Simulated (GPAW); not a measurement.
Runs of GPAW 26.7.0 on TiAs. It takes space group P6_3/mmc (No. 194, hexagonal). Conventional cell: a = 3.650 Å, b = 3.650 Å, c = 12.300 Å, α = 90.00°, β = 90.00°, γ = 120.00°. As (site symmetry -6m2) has 6 Ti at 2.61 Å as nearest neighbours. As (site symmetry -3m) is surrounded by 6 Ti at 2.61 Å. Around Ti (site symmetry 3m) lie 6 As at 2.61 Å. 

| task | level | potentials or basis | spin | k mesh | cutoff (eV) | maxiter | band path | band points | convergence | spin axis theta (degrees) | mesh quality | gap on the mesh (eV) | pressure (GPa) | largest force (eV/Å) |
| --- | --- | --- | --- | --- | --- | --- | --- | --- | --- | --- | --- | --- | --- | --- |
| band structure | LDA | the program's PAW data sets (release 1.2.1) made for this functional, pw | off | 6 × 6 × 2 | 600 | 150 | GMKGALHA,LM,KH | 60 | - | - | not flagged | - | -9.1 | 0.86 |
| single point | LDA | the program's PAW data sets (release 1.2.1) made for this functional, pw | off | 7 × 7 × 2 | 450 | 120 | - | - | default | - | not flagged | none | -9.0 | 0.84 |
| band structure | PBEsol | PAW data sets generated in the run's folder for this functional, pw | off | 6 × 6 × 2 | 600 | 150 | GMKGALHA,LM,KH | 60 | - | - | not flagged | - | -5.9 | 0.88 |
| single point | PBEsol | PAW data sets generated in the run's folder for this functional, pw | off | 8 × 8 × 3 | 600 | 150 | - | - | - | - | not flagged | none | -5.9 | (a) |
| band structure | LDA | the program's PAW data sets (release 1.2.1) made for this functional, pw | SOC, no magnetisation | 5 × 5 × 2 | 600 | 150 | GMKGALHA,LM,KH | 100 | - | 90 | coarse | - | -9.0 | (b) |

Alike in all rows: cell as given; smearing fermi-dirac 0.05 eV.

Problem. Fill in the values left out.

Solution. (a) 0.90; (b) 0.83.

Caveats: some runs use coarse meshes; the cutoff is short for stress and forces, so pressures can be off by a GPa or more (some runs); spin-orbit coupling was added after a scalar SCF, so levels and gaps hold it while energy, forces, pressure and moments don't (some runs); this program's spin-orbit splittings come out too wide for heavy elements (some runs).

A k mesh can miss the band edges, and the runs leave out spin-orbit coupling on As.

A gap of «none» marks a metal or a gap under the smearing width.

Not every run made on this cell is shown here.

Wall times with 8 atoms in the input: LDA single point, 66 s; PBEsol single point, 3.5 min; PBEsol band structure, 7.3 min; LDA band structure (2 runs), 7 to 10 min each. They ran on one thread of Arm Neoverse V1 or Arm Neoverse V2. Each time covers all that its run computed. The hosts were shared with other jobs.
